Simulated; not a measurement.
BiTeBr under changes of volume

One of the cells (36.500 Å³/atom); the others are scaled copies at fixed shape and fractional positions:

```
Bi Te Br
1.0
     4.30963    0.00000    0.00000
    -2.15481    3.73224    0.00000
     0.00000    0.00000    6.80777
Bi Te Br
1 1 1
Direct
  0.00000 0.00000 0.00615
  0.33333 0.66667 0.26093
  0.66667 0.33333 0.73292
```

The cell is a database's computed one.

| Property | Result |
| --- | --- |
| Program | unnamed code |
| Functional | LDA |
| Potentials or basis | built-in PAW |
| Cutoff | 420 eV (not typed: the program's choice for these potentials) |
| k mesh | 7 × 7 × 4 |
| Occupations | fermi-dirac, width 0.05 eV |
| Spin | no spin polarisation |

```csv
volume (Å³/atom),energy over the lowest point (meV/atom),pressure (GPa),largest force (eV/Å)
34.310,0.00,0.3,0.369
35.040,0.78,-0.6,0.172
35.770,5.69,-1.5,0.082
36.500,14.27,-2.3,0.181
37.230,26.12,-2.9,0.338
37.960,40.87,-3.5,0.484
38.690,?,?,?
```

Problem. What does the run at 38.690 Å³/atom give?

Solution. Energy over the lowest point 58.19 meV/atom; pressure -4.1 GPa; largest force 0.619 eV/Å.

Worked out: A Birch-Murnaghan fit of order 3 (a polynomial in V^(-2/3)) to the other rows has its minimum at 34.54 Å³/atom with B0 = V·E''(V) = 46 GPa and B' = 4.6 at fixed shape and positions, which overstates the stiffness. It gives 58.20 meV/atom at 38.690 Å³/atom, against the run's 58.19, and -dE/dV = -4.1 GPa, against -4.1.

Energies are extrapolated to zero smearing.

Caveats: the PAW data sets come from PBE, with cores solved anew for the run's functional, which leaves a small shift of forces and pressure.

Time and hardware: 7 timed runs behind this (LDA single point; inputs of 3 atoms) needed 4 to 6.2 s of wall time each (median 4.3 s), on 2 threads of Arm Neoverse V1. Launch command: `dft run input.yaml --threads 2 --pin off --max-ram 5632MiB --backend cpu --events-out ev --progress --plain --runs-dir out`. The hosts were shared, and the program was a development build.
